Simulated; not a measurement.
**O: all-electron results**

```xyz
2
Lattice="2.8514 -1.6624 0.0000 2.8514 1.6624 0.0000 -2.3945 0.0000 3.6471" Properties=species:S:1:pos:R:3 pbc="T T T"
O    -0.2274    0.0000    0.5674
O     3.5357    0.0000    3.0797
```

Atoms are numbered in the order listed.

Structure from Materials Project entry mp-611836 (possibly hypothetical), not relaxed further.

Other magnetic orders may lie lower; this is the state that the run reached.

All numbers are computed: DFT, r2SCAN, all-electron LAPW, scalar-relativistic; DFT, r2SCAN, all-electron PAW with datasets made for the crystal, scalar-relativistic.

For LAPW: a Γ-centred 9×9×7 k mesh, Fermi–Dirac smearing of 0.03 eV, basis error target 0.25 meV/atom, spin-polarised from start moments O1 1, O2 1 μB. The crystal-made all-electron datasets (AE datasets) take a cutoff of 1000 eV at this cell. The runs share mesh, smearing and spin set-up. Values come from LAPW unless marked.

* Pressure at this cell: -1.96 GPa
* Band gap: 2.35 eV, indirect from Y2 (-0.5, -0.5, 0) to the line D (-0.716, -0.284, 0.5)–D2 (-0.284, 0.284, 0.5)
* Stress xx, yy, zz (compression positive): -0.64, 0.38, -5.61 GPa
* Largest force: 0.0477 Ry/bohr on O1
* Moment of the cell: 2.00 μB
* Moments in the spheres: O1 0.67 μB
* Smallest direct gap on the path: 2.55 eV
* Contact hyperfine fields (crystal-made datasets): O1 8.4 T, core polarisation included, positive along the moment of the spin-up electrons
* Volume per atom: 17.29 Å³

Of two timed runs behind this (inputs of 2 atoms), the shorter took 5 min of wall time and the longer 5.2 min, on one thread (processor not recorded). The program was a development build.
